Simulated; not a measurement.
The system is GaP.

```
Ga P
1.0
     0.00000    2.72525    2.72525
     2.72525    0.00000    2.72525
     2.72525    2.72525    0.00000
Ga P
1 1
Direct
  0.00000 0.00000 0.00000
  0.75000 0.75000 0.75000
```

Base run:

| Quantity | Value |
| --- | --- |
| Program | unnamed code |
| Functional | r2SCAN |
| Potentials or basis | all-electron LAPW, scalar-relativistic |
| Cutoff | 278 eV (chosen from the basis error) |
| Basis error allowed | 0.001 eV/atom |
| k mesh | 8 × 8 × 8 |
| Occupations | fermi-dirac, width 0.05 eV |
| Spin | no spin polarisation |

Its results: band gap on the k mesh 1.90 eV, indirect (least direct gap 2.36 eV); pressure 0.1 GPa.

Q: The run is repeated on the same cell with these changes: functional from r2SCAN to LDA. What comes out?

A: Band gap on the k mesh 1.49 eV, indirect (least direct gap 1.61 eV); pressure -2.7 GPa.

r2SCAN gives the wider gap, since meta-GGAs in the generalised Kohn-Sham scheme recover part of the derivative discontinuity.

A k mesh can miss the band edges.

Wall times with 2 atoms in the input: LDA band structure, 30 s; r2SCAN band structure, 31 s. They ran on one thread of Intel Xeon at 2.5 GHz (Skylake/Cascade Lake). Each time covers all that its run computed. The hosts were shared, so the times are rough. The program was a development build.
